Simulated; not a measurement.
Clusters are cut from relaxed bulk BP (P6_3mc, not its usual structure, 11.76 Å³/atom, gap on the mesh 1.08 eV) and relaxed in a periodic box with vacuum; the excess energy counts from that bulk.

Theory: DFT PBE, scalar-relativistic, plane waves, PAW.

Cutoff 420 eV; k points 1×1×1 on the computed 14-atom cell (Γ-centred); Gaussian smearing, width 0.05 eV; collinear spin from starting moments 0.4 0.4 0.4 0.4 0.4 0.4 0.4 0.4 0.4 0.4 0.4 0.4 0.4 0.4 μB.

Start (B7P7, sphere cut, shaken):

```xyz
14
Lattice="13.3000 0.0000 0.0000 0.0000 12.5000 0.0000 0.0000 0.0000 12.4000" Properties=species:S:1:pos:R:3 pbc="T T T"
B     5.7856    4.2676    5.1415
B     4.3208    7.0604    5.2281
B     8.9886    4.5361    5.2205
B     7.5702    7.0894    5.1709
B     4.2596    5.5102    7.7333
B     7.5715    5.1972    7.7305
B     5.7643    8.2644    7.9003
P     5.7248    4.4754    7.1838
P     4.1016    7.2412    7.1061
P     9.0928    4.3000    7.2176
P     7.4628    7.1716    7.2357
P     4.2344    5.2044    4.4782
P     7.5196    5.3904    4.5264
P     5.7674    8.1788    4.4314
```

**Question.** Give the relaxed structure and its energy.

**Answer.** The free energy falls by 721 meV/atom.

```
excess energy (eV per host atom)                      : 1.021
gap on the mesh (eV)                                  : 1.06
highest filled level or Fermi level under vacuum (eV) : 5.59
size of the moment (μB per cell)                      : 0.00
```

Relaxed structure:
```xyz
14
Lattice="13.3000 0.0000 0.0000 0.0000 12.5000 0.0000 0.0000 0.0000 12.4000" Properties=species:S:1:pos:R:3 pbc="T T T"
B     5.7349    4.8347    5.3493
B     4.4082    7.0857    5.5107
B     8.7676    4.5518    5.8462
B     7.0255    7.0464    5.3481
B     4.8805    5.8406    7.5927
B     7.5305    5.2805    6.9172
B     5.7306    7.3013    7.5885
P     5.7894    4.2755    7.1599
P     3.8711    7.4043    7.2902
P     9.2932    4.2633    7.4392
P     7.5414    7.2898    7.1559
P     4.4162    5.6982    4.2303
P     7.5557    5.2549    4.6469
P     5.6191    7.7598    4.2291
```

Each run keeps its start's symmetry and one magnetic start, so lower states can exist.

It took 5.4 min on 4 threads of Intel(R) Xeon(R) Platinum 8375C CPU @ 2.90GHz (Ice Lake), on a shared host, peak memory 1.6 GiB.